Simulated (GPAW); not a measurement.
# MgB2 (P6/mmm) in GPAW: notebook

The runs below take MgB2 through relaxation of cell and atoms, single point, with BLYP, PBE, PBEsol, PBE+D3(BJ).

All numbers are computed with GPAW 26.7.0; they aren't measurements. Logs are shortened: lines on timing, memory, paths and dates and some standing lists are left out, and cuts for length are marked. The log counts tension as positive stress, the text compression.

### 1 The structure

Symmetry: P6/mmm, No. 191, hexagonal system. The conventional cell has a = 3.085 Å, b = 3.085 Å, c = 3.523 Å, α = 90.00°, β = 90.00°, γ = 120.00°. Mg (site symmetry 6/mmm) is surrounded by 12 B at 2.51 Å. B (site symmetry -6m2) is surrounded by 3 B at 1.78 Å.

### 2 Relaxation of cell and atoms, BLYP

The input, run.py:

```python
from ase.filters import FrechetCellFilter
from ase.io import read, write
from ase.optimize import FIRE
from gpaw import GPAW, PW, setup_paths

setup_paths.insert(0, '.')

atoms = read('MgB2.xyz')

calc = GPAW(mode=PW(800),
            xc='BLYP',
            kpts={'size': (10, 10, 8), 'gamma': True},
            occupations={'name': 'fermi-dirac', 'width': 0.05},
            nbands=17,
            convergence={'density': 1e-05, 'forces': 0.0001},
            eigensolver='davidson',
            maxiter=150,
            txt='gpaw.txt')
atoms.calc = calc
opt = FIRE(FrechetCellFilter(atoms), trajectory='relax.traj', logfile='-')
done = opt.run(fmax=0.02, steps=60)
calc.write('gs.gpw')
write('result.traj', atoms)
print('Converged:', done)
print('Cell:', atoms.cell.cellpar().round(4))
print('Volume:', round(atoms.get_volume(), 4))
print(atoms.get_scaled_positions().round(5))
```

The input, MgB2.xyz:

```xyz
3
Lattice="3.0850000000 0.0000000000 0.0000000000 -1.5425000000 2.6716883707 0.0000000000 0.0000000000 0.0000000000 3.5230000000" Properties=species:S:1:pos:R:3 pbc="T T T"
Mg     0.0000000000      0.0000000000      0.0000000000
B      1.5425000002      0.8905627901      1.7615000000
B     -0.0000000002      1.7811255806      1.7615000000
```

Potentials or basis: PAW data sets generated in the run's folder for this functional, pw.

The run is started by

```console
$ gpaw-setup -f BLYP B Mg
$ OMP_NUM_THREADS=1 python run.py
```

gpaw.txt:

```text
__  _  _
 | _ |_)|_||  |
 |__||  | ||/\| - 26.7.0

Input parameters:
  mode=PW(ecut=800.0),
  convergence={'density': 1e-05, 'forces': 0.0001},
  eigensolver=Davidson(niter=2),
  kpts=MonkhorstPack(size=(10, 10, 8), gamma=True),
  maxiter=150,
  nbands=17,
  occupations=Occupations(name='fermi-dirac', width=0.05),
  xc=XC(name='BLYP')

Diagonalizing LCAO Hamiltonian
Converting LCAO to pw mode

         B  B

       Mg

Atoms  # Å, Bohr magnetons
|   | symbol |         x |        y |        z |    initial magnetic moments |
|---|--------|-----------|----------|----------|-----------------------------|
| 0 |     Mg |  0.000000 | 0.000000 | 0.000000 | ( 0.0000,  0.0000,  0.0000) |
| 1 |      B |  1.542500 | 0.890563 | 1.761500 | ( 0.0000,  0.0000,  0.0000) |
| 2 |      B | -0.000000 | 1.781126 | 1.761500 | ( 0.0000,  0.0000,  0.0000) |

Unit cell  # Å
| periodic |         x |        y |        z |  lengths |     angles |
|----------|-----------|----------|----------|----------|------------|
|      yes |  3.085000 | 0.000000 | 0.000000 | 3.085000 |  90.000000 |
|      yes | -1.542500 | 2.671688 | 0.000000 | 3.085000 |  90.000000 |
|      yes |  0.000000 | 0.000000 | 3.523000 | 3.523000 | 120.000000 |

Number of symmetries: 24
Symmetry operations  # r_c * U_cc + t_c -> r_c
|    | kind |            matrix            |
|----|------|------------------------------|
|  0 |  σ   |  1, 1, 0,  0,-1, 0,  0, 0, 1 |
|  1 |  C2  |  1, 1, 0,  0,-1, 0,  0, 0,-1 |
|  2 |  C6  |  1, 1, 0, -1, 0, 0,  0, 0, 1 |
|  3 |  S6  |  1, 1, 0, -1, 0, 0,  0, 0,-1 |
|  4 |  E   |  1, 0, 0,  0, 1, 0,  0, 0, 1 |
|  5 |  σ   |  1, 0, 0,  0, 1, 0,  0, 0,-1 |
|  6 |  σ   |  1, 0, 0, -1,-1, 0,  0, 0, 1 |
|  7 |  C2  |  1, 0, 0, -1,-1, 0,  0, 0,-1 |
|  8 |  σ   |  0, 1, 0,  1, 0, 0,  0, 0, 1 |
|  9 |  C2  |  0, 1, 0,  1, 0, 0,  0, 0,-1 |
| 10 |  C3  |  0, 1, 0, -1,-1, 0,  0, 0, 1 |
| 11 |  S3  |  0, 1, 0, -1,-1, 0,  0, 0,-1 |
| 12 |  C6  |  0,-1, 0,  1, 1, 0,  0, 0, 1 |
| 13 |  S6  |  0,-1, 0,  1, 1, 0,  0, 0,-1 |
| 14 |  σ   |  0,-1, 0, -1, 0, 0,  0, 0, 1 |
| 15 |  C2  |  0,-1, 0, -1, 0, 0,  0, 0,-1 |
| 16 |  σ   | -1, 0, 0,  1, 1, 0,  0, 0, 1 |
| 17 |  C2  | -1, 0, 0,  1, 1, 0,  0, 0,-1 |
| 18 |  C2  | -1, 0, 0,  0,-1, 0,  0, 0, 1 |
| 19 |  i   | -1, 0, 0,  0,-1, 0,  0, 0,-1 |
| 20 |  C3  | -1,-1, 0,  1, 0, 0,  0, 0, 1 |
| 21 |  S3  | -1,-1, 0,  1, 0, 0,  0, 0,-1 |
[... 124 lines left out ...]
xc functional:
  name: BLYP with 2 nearest neighbor stencil

convergence criteria:
- Maximum integral of absolute [dens]ity change: 1e-05 electrons / valence electron
- Maximum change in the atomic [forces] across last 2 cycles: 0.0001 eV/Ang OR
Maximum error relative to the maximum force is below inf
- Maximum [total energy] change in last 3 cyles: 0.0005 eV / valence electron
- Maximum integral of absolute [eigenst]ate change: 4e-08 eV^2 / valence electron
maximum number of iterations: 150

SCF iterations
|iter     | |      energy | eigst |  dens |force |
|---------|-|-------------|-------|-------|------|
|iter:   1| |  -15.026443 | +0.00 |       |      |
|iter:   2| |  -14.717339 | -1.13 | -0.91 |      |
|iter:   3| |  -13.305774 | -1.22 | -0.95 |      |
|iter:   4| |  -13.305260 | -3.25 | -1.74 |      |
|iter:   5| |  -13.309010c| -3.65 | -2.03 |      |
|iter:   6| |  -13.309004c| -5.12 | -3.08 |      |
|iter:   7| |  -13.309010c| -6.20 | -3.60 |      |
|iter:   8| |  -13.309010c| -7.50c| -4.26 |      |
|iter:   9| |  -13.309010c| -8.69c| -4.95 |      |
|iter:  10| |  -13.309010c| -9.51c| -5.48c|      |
|iter:  11| |  -13.309010c|-10.69c| -6.60c|-16.15c|

Converged in 11 steps
Energy contributions relative to reference atoms: (reference = -6794.644082)

Energy contributions:
  Kinetic:          10.720880
  Coulomb:          -6.447507
  Zero:             -0.071675
  External:          0.000000
  Xc:              -17.507746
  Entropy:          -0.005922
  Spinorbit:         0.000000
  ----------------------------
  Free energy:     -13.311971
  Extrapolated:    -13.309010
[... 43 lines left out ...]
         B  B

       Mg

Atoms  # Å, Bohr magnetons
|   | symbol |         x |        y |        z |    initial magnetic moments |
|---|--------|-----------|----------|----------|-----------------------------|
| 0 |     Mg | -0.000000 | 0.000000 | 0.000000 | ( 0.0000,  0.0000,  0.0000) |
| 1 |      B |  1.542628 | 0.890636 | 1.761910 | ( 0.0000,  0.0000,  0.0000) |
| 2 |      B | -0.000000 | 1.781273 | 1.761910 | ( 0.0000,  0.0000,  0.0000) |

Unit cell  # Å
| periodic |         x |        y |        z |  lengths |     angles |
|----------|-----------|----------|----------|----------|------------|
|      yes |  3.085255 | 0.000000 | 0.000000 | 3.085255 |  90.000000 |
|      yes | -1.542628 | 2.671909 | 0.000000 | 3.085255 |  90.000000 |
|      yes |  0.000000 | 0.000000 | 3.523820 | 3.523820 | 120.000000 |

Number of symmetries: 24
Symmetry operations  # r_c * U_cc + t_c -> r_c
|    | kind |            matrix            |
|----|------|------------------------------|
|  0 |  σ   |  1, 1, 0,  0,-1, 0,  0, 0, 1 |
|  1 |  C2  |  1, 1, 0,  0,-1, 0,  0, 0,-1 |
|  2 |  C6  |  1, 1, 0, -1, 0, 0,  0, 0, 1 |
|  3 |  S6  |  1, 1, 0, -1, 0, 0,  0, 0,-1 |
|  4 |  E   |  1, 0, 0,  0, 1, 0,  0, 0, 1 |
|  5 |  σ   |  1, 0, 0,  0, 1, 0,  0, 0,-1 |
|  6 |  σ   |  1, 0, 0, -1,-1, 0,  0, 0, 1 |
|  7 |  C2  |  1, 0, 0, -1,-1, 0,  0, 0,-1 |
|  8 |  σ   |  0, 1, 0,  1, 0, 0,  0, 0, 1 |
|  9 |  C2  |  0, 1, 0,  1, 0, 0,  0, 0,-1 |
| 10 |  C3  |  0, 1, 0, -1,-1, 0,  0, 0, 1 |
| 11 |  S3  |  0, 1, 0, -1,-1, 0,  0, 0,-1 |
| 12 |  C6  |  0,-1, 0,  1, 1, 0,  0, 0, 1 |
| 13 |  S6  |  0,-1, 0,  1, 1, 0,  0, 0,-1 |
| 14 |  σ   |  0,-1, 0, -1, 0, 0,  0, 0, 1 |
| 15 |  C2  |  0,-1, 0, -1, 0, 0,  0, 0,-1 |
| 16 |  σ   | -1, 0, 0,  1, 1, 0,  0, 0, 1 |
| 17 |  C2  | -1, 0, 0,  1, 1, 0,  0, 0,-1 |
| 18 |  C2  | -1, 0, 0,  0,-1, 0,  0, 0, 1 |
| 19 |  i   | -1, 0, 0,  0,-1, 0,  0, 0,-1 |
| 20 |  C3  | -1,-1, 0,  1, 0, 0,  0, 0, 1 |
| 21 |  S3  | -1,-1, 0,  1, 0, 0,  0, 0,-1 |
[... 127 lines left out ...]
convergence criteria:
- Maximum integral of absolute [dens]ity change: 1e-05 electrons / valence electron
- Maximum change in the atomic [forces] across last 2 cycles: 0.0001 eV/Ang OR
Maximum error relative to the maximum force is below inf
- Maximum [total energy] change in last 3 cyles: 0.0005 eV / valence electron
- Maximum integral of absolute [eigenst]ate change: 4e-08 eV^2 / valence electron
maximum number of iterations: 150

SCF iterations
|iter     | |      energy | eigst |  dens |force |
|---------|-|-------------|-------|-------|------|
|iter:   1| |  -13.309082 |       |       |      |
|iter:   2| |  -13.309082 | -6.70 | -3.91 |      |
|iter:   3| |  -13.309082c| -7.30 | -3.94 |      |
|iter:   4| |  -13.309081c| -8.58c| -4.74 |      |
|iter:   5| |  -13.309081c| -9.37c| -5.23c|      |
|iter:   6| |  -13.309081c| -9.79c| -5.57c|-15.78c|

Converged in 6 steps
Energy contributions relative to reference atoms: (reference = -6794.644082)

Energy contributions:
  Kinetic:          10.688472
  Coulomb:          -6.423380
  Zero:             -0.071678
  External:          0.000000
  Xc:              -17.499527
  Entropy:          -0.005936
  Spinorbit:         0.000000
  ----------------------------
  Free energy:     -13.312049
  Extrapolated:    -13.309081

dipole moment: (-2.225030, -3.853865, -5.082631)  # |e|*Ang

Fermi level: 7.699
Eigenvalues  # (at kpt = [0.000, 0.000, 0.000])
| band index |      eig [eV] | occ [0-2] |
|------------|---------------|-----------|
|          0 |       -68.083 |     2.000 |
|          1 |       -35.045 |     2.000 |
|          2 |       -35.045 |     2.000 |
|          3 |       -35.023 |     2.000 |
|          4 |        -4.627 |     2.000 |
|          5 |         4.768 |     2.000 |
|          6 |         7.955 |     0.012 |
|          7 |         7.955 |     0.012 |
[... 750 lines left out ...]
No gap
No difference between direct/indirect transitions

Stress tensor  # eV/Ang^3
|         x |         y |         z |
|-----------|-----------|-----------|
| -0.000034 |  0.000000 |  0.000000 |
| -0.000000 | -0.000034 |  0.000000 |
|  0.000000 |  0.000000 | -0.003638 |

Forces  # eV/Ang
|        x |       y |       z |
|----------|---------|---------|
|  0.00000 | 0.00000 | 0.00000 |  # Mg   0
|  0.00000 | 0.00000 | 0.00000 |  # B    1
| -0.00000 | 0.00000 | 0.00000 |  # B    2

Interpolating wave functions to new cell

         B  B

       Mg

Atoms  # Å, Bohr magnetons
|   | symbol |         x |        y |        z |    initial magnetic moments |
|---|--------|-----------|----------|----------|-----------------------------|
| 0 |     Mg | -0.000000 | 0.000000 | 0.000000 | ( 0.0000,  0.0000,  0.0000) |
| 1 |      B |  1.543862 | 0.891349 | 1.766953 | ( 0.0000,  0.0000,  0.0000) |
| 2 |      B | -0.000000 | 1.782698 | 1.766953 | ( 0.0000,  0.0000,  0.0000) |

Unit cell  # Å
| periodic |         x |         y |        z |  lengths |     angles |
|----------|-----------|-----------|----------|----------|------------|
|      yes |  3.087723 | -0.000000 | 0.000000 | 3.087723 |  90.000000 |
|      yes | -1.543862 |  2.674047 | 0.000000 | 3.087723 |  90.000000 |
|      yes |  0.000000 |  0.000000 | 3.533906 | 3.533906 | 120.000000 |
[... 441 lines left out ...]
| band index |      eig [eV] | occ [0-2] |
|------------|---------------|-----------|
|          0 |       -68.156 |     2.000 |
|          1 |       -35.119 |     2.000 |
|          2 |       -35.119 |     2.000 |
|          3 |       -35.096 |     2.000 |
|          4 |        -4.645 |     2.000 |
|          5 |         4.701 |     2.000 |
|          6 |         7.915 |     0.009 |
|          7 |         7.915 |     0.009 |
|          8 |         9.391 |     0.000 |
|          9 |        14.008 |     0.000 |
|         10 |        14.008 |     0.000 |
|         11 |        15.698 |     0.000 |
|         12 |        17.397 |     0.000 |
|         13 |        20.586 |     0.000 |
|        ... |               |           |
|         16 |        26.636 |     0.000 |

No gap
No difference between direct/indirect transitions

Stress tensor  # eV/Ang^3
|        x |        y |         z |
|----------|----------|-----------|
| 0.001462 | 0.000000 |  0.000000 |
| 0.000000 | 0.001462 |  0.000000 |
| 0.000000 | 0.000000 | -0.000620 |

Forces  # eV/Ang
|        x |        y |       z |
|----------|----------|---------|
| -0.00000 | -0.00000 | 0.00000 |  # Mg   0
|  0.00000 |  0.00000 | 0.00000 |  # B    1
| -0.00000 | -0.00000 | 0.00000 |  # B    2

# Writing to gs.gpw (mode='')
```

It took 4 min on 1 thread of Intel Xeon at 2.70GHz, shared host; peak memory 0.28 GiB.

Results:

- Free energy: -13.3127 eV
- Relaxed volume: 9.74 Å³/atom
- Relaxed cell: a = 3.088 Å, b = 3.088 Å, c = 3.537 Å, α = 90.00°, β = 90.00°, γ = 120.00°
- Space group after relaxing (to 0.05 Å): P6/mmm (No. 191)
- Energy gained by relaxing: 0.2 meV/atom
- Ionic steps: 7
- Pressure after relaxing: -0.1 GPa
- Band gap on the k mesh: none (metal or under the smearing width)

Stress tensor (GPa, compression positive):
```
-0.23  0.00  0.00
 0.00 -0.23  0.00
 0.00  0.00  0.10
```

The path:
```tsv
step	energy change (eV)	largest force (eV/Å)	pressure (GPa)	volume (Å³)
1	0.0000	0.0000	0.66	29.04
2	-0.0001	0.0000	0.61	29.05
3	-0.0002	0.0000	0.50	29.07
4	-0.0003	0.0000	0.36	29.10
5	-0.0005	0.0000	0.20	29.14
6	-0.0006	0.0000	0.03	29.18
7	-0.0006	0.0000	-0.12	29.22
```

Final structure:
```
CELL_PARAMETERS angstrom
3.08812 0.00000 0.00000
-1.54406 2.67439 0.00000
0.00000 0.00000 3.53745
ATOMIC_POSITIONS crystal
Mg 0.00000 0.00000 0.00000
B 0.66667 0.33333 0.50000
B 0.33333 0.66667 0.50000
```

Levels at points of the mesh, in eV from the Fermi level:
| k point | band 4 | band 5 | band 6 | band 7 | band 8 | band 9 | band 10 | band 11 | band 12 | band 13 |
| --- | --- | --- | --- | --- | --- | --- | --- | --- | --- | --- |
| (0.00, 0.00, 0.00) | -42.74 | -12.29 | -2.95 | 0.27 | 0.27 | 1.74 | 6.36 | 6.36 | 8.05 | 9.75 |
| (0.00, 0.00, 0.50) | -42.75 | -11.05 | -7.31 | 0.62 | 0.62 | 6.70 | 6.70 | 7.90 | 9.70 | 9.86 |
| (0.50, 0.50, 0.00) | -42.74 | -8.48 | -7.72 | -2.19 | 0.17 | 3.03 | 4.07 | 5.39 | 6.99 | 12.56 |
| (0.50, 0.50, 0.50) | -42.74 | -7.56 | -6.83 | -3.45 | -1.92 | -1.22 | 5.80 | 8.70 | 8.96 | 12.92 |

Caveat: the real-space grid changes only in steps as the cell moves.

### 3 Single point, PBE

The input, run.py:

```python
from ase import Atoms
from ase.dft.bandgap import bandgap
from ase.io import write
from ase.units import Bohr, GPa
from gpaw import GPAW, PW
from gpaw.elf import elf_from_dft_calculation

atoms = Atoms(['Mg', 'B', 'B'],
              cell=[[3.085, 0.0, 0.0],
                    [-1.5425, 2.6716883707, 0.0],
                    [0.0, 0.0, 3.523]],
              scaled_positions=[[0.0, 0.0, 0.0],
                                [0.6666666667, 0.3333333333, 0.5],
                                [0.3333333333, 0.6666666667, 0.5]],
              pbc=True)

calc = GPAW(mode=PW(800),
            xc='PBE',
            kpts={'size': (10, 10, 8), 'gamma': True},
            occupations={'name': 'methfessel-paxton', 'order': 0, 'width': 0.012},
            nbands=17,
            convergence={'density': 1e-05, 'energy': 1e-05},
            maxiter=150,
            txt='gpaw.txt')
atoms.calc = calc
energy = atoms.get_potential_energy()
forces = atoms.get_forces()
stress = atoms.get_stress()
calc.write('gs.gpw')
write('result.traj', atoms)
print(f'Energy: {energy:.6f} eV')
print('Forces (eV/A):')
print(forces.round(4))
print('Stress (GPa):', (stress / GPa).round(3))
print('Fermi level:', round(calc.get_fermi_level(), 4), 'eV')
print(f'Gap: {bandgap(calc)[0]:.4f} eV, direct: {bandgap(calc, direct=True)[0]:.4f} eV')

# fields on the real-space grid
write('density.cube', atoms, data=calc.get_pseudo_density() * Bohr**3)
write('potential.cube', atoms, data=calc.get_electrostatic_potential())
write('elf.cube', atoms, data=elf_from_dft_calculation(calc).data)
```

Potentials or basis: GPAW PAW data sets (gpaw-data 1.2.1), pw.

The run is started by

```console
$ OMP_NUM_THREADS=1 python run.py
```

Run time: 57 s. Hardware: 1 thread of Intel Xeon at 2.70GHz, shared host; peak memory 0.19 GiB.

It converged, with:

```
Free energy            : -15.4249 eV
Pressure               : -1.1 GPa
Band gap on the k mesh : none (metal or under the smearing width)
```

Stress tensor (GPa, compression positive):
```
-0.76  0.00  0.00
 0.00 -0.76  0.00
 0.00  0.00 -1.83
```

Levels at points of the mesh, in eV from the Fermi level:
| k point | band 5 | band 6 | band 7 | band 8 | band 9 | band 10 | band 11 | band 12 |
| --- | --- | --- | --- | --- | --- | --- | --- | --- |
| (0.00, 0.00, 0.00) | -12.44 | -2.96 | 0.34 | 0.34 | 1.62 | 6.27 | 6.27 | 8.04 |
| (0.00, 0.00, 0.50) | -11.16 | -7.46 | 0.71 | 0.71 | 6.61 | 6.61 | 7.90 | 9.80 |
| (0.50, 0.50, 0.00) | -8.56 | -7.85 | -2.20 | 0.18 | 3.04 | 3.84 | 5.28 | 7.08 |
| (0.50, 0.50, 0.50) | -7.59 | -6.93 | -3.59 | -1.90 | -1.33 | 5.67 | 8.75 | 8.86 |

(Continued in part 2 of 2.)
